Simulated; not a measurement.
# ZrS: the cost of one run

Program: an electronic-structure code. Level of theory: DFT PBE, scalar-relativistic, plane waves, PAW. These are calculated values, not measurements.

2 further runs of the same task are left out: 1 that didn't finish, 1 set aside as unsound or not needed.

### Step 1. The system as given

The structure is tetragonal, space group P4/nmm (No. 129). The conventional cell has a = 3.550 Å, b = 3.550 Å, c = 6.310 Å, α = 90.00°, β = 90.00°, γ = 90.00°. Zr (site symmetry 4mm) is surrounded by 4 S at 2.62 Å. Around S (site symmetry 4mm) lie 4 Zr at 2.62 Å.

Coordinates:

```
Zr S
1.0
     3.55000    0.00000    0.00000
     0.00000    3.55000    0.00000
     0.00000    0.00000    6.31000
Zr S
2 2
Direct
  0.00000 0.50000 0.19000
  0.50000 0.00000 0.81000
  0.00000 0.50000 0.69000
  0.50000 0.00000 0.31000
```

The structure comes from the Crystallography Open Database.

### Step 2. A distortion of lower symmetry

Against the listed cell: strain xx, yy, zz, yz, xz, xy = +2.1, +1.3, -4.3, -2.6, -3.9, -1.0 %; atoms moved by 0.15 Å root mean square, at most 0.17 Å.

The input, input.yaml:

```yaml
crystal:
  lattice:
    - [3.6260765, -0.0356775, -0.137882]
    - [-0.0356775, 3.5971085, -0.0913415]
    - [-0.2450804, -0.1623563, 6.0408785]
  atoms:
    - { symbol: Zr, position: [-0.0125352113, 0.4762478873, 0.2090332805] }
    - { symbol: Zr, position: [0.5242112676, -0.0384112676, 0.8005673534] }
    - { symbol: S, position: [0.0098140845, 0.5188901408, 0.6850982567] }
    - { symbol: S, position: [0.4785098592, 0.0432704225, 0.3053026941] }
basis:
  ecutwfc: 420
kpoints:
  mp_grid: { grid: [10, 10, 6] }
hamiltonian:
  xc: pbe
scf:
  occupations: { method: gaussian, width: 0.1 }
output:
  forces: true
  stress: true
  eigenvalues: true
```

Launch:

```bash
> dft run input.yaml --threads 1 --pin off --max-ram 1331MiB --backend cpu --events-out ev --progress --plain --runs-dir out
```

What time and memory should one allow on 1 thread of an Arm CPU, shared host?

About 83 s, with a peak of 0.64 GiB.
